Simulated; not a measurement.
NbRu: what symmetry allows forces and stress to be

```
CELL_PARAMETERS angstrom
2.89482 0.00000 0.00000
0.00000 3.11796 0.00000
0.00000 0.00000 3.35871
ATOMIC_POSITIONS crystal
Nb 0.00000 0.00000 0.97041
Ru 0.50000 0.50000 0.52959
```

Theory: DFT PBE, scalar-relativistic, plane waves, PAW.

Plane waves to 420 eV, a k mesh through Γ of 12×12×12 on the computed 2-atom cell and Gaussian smearing (0.10 eV); no spin polarisation.

This distorted cell has space group Pmm2, with 4 operations.

Q: Without a calculation: in which directions can each atom feel a force?

A: A force must be left unchanged by every operation that keeps its atom in place, so it lies in the space that those operations leave fixed. Atoms that the group maps onto each other feel forces of one size.
| atom | site symmetry | operations at the site | equivalent to atom | allowed force (Cartesian) |
| --- | --- | --- | --- | --- |
| Nb1 | mm2 | 4 | 1 | along (0.00, 0.00, 1.00) |
| Ru2 | mm2 | 4 | 2 | along (0.00, 0.00, 1.00) |

That leaves 2 independent force components of 6, tied by 1 condition that the forces sum to zero, so 1 remains. A relaxation in this cell that keeps the symmetry moves the atoms in these directions alone.

Q: And the stress tensor?

A: It must be invariant under the point group, which leaves 3 independent components: yz, xz, xy vanish.

Q: Do the computed values obey this?

A: Yes. Forces (eV/Å):
```
Nb1  0.000  0.000  1.351
Ru2  0.000  0.000 -1.351
```

Stress (GPa, compression positive, xx yy zz yz xz xy): 25.98 10.78 15.64 0.00 0.00 0.00. The program imposes the same operations on density, forces and stress, so this confirms the analysis and is no independent test of the calculation.

Cost: the PBE single point behind this (2 atoms in its input) took 31 s on one thread (processor not recorded). Launch command: `dft run input.yaml --threads 1 --pin off --max-ram 1331MiB --backend cpu --events-out ev --progress --plain --runs-dir out`. The program was a development build.
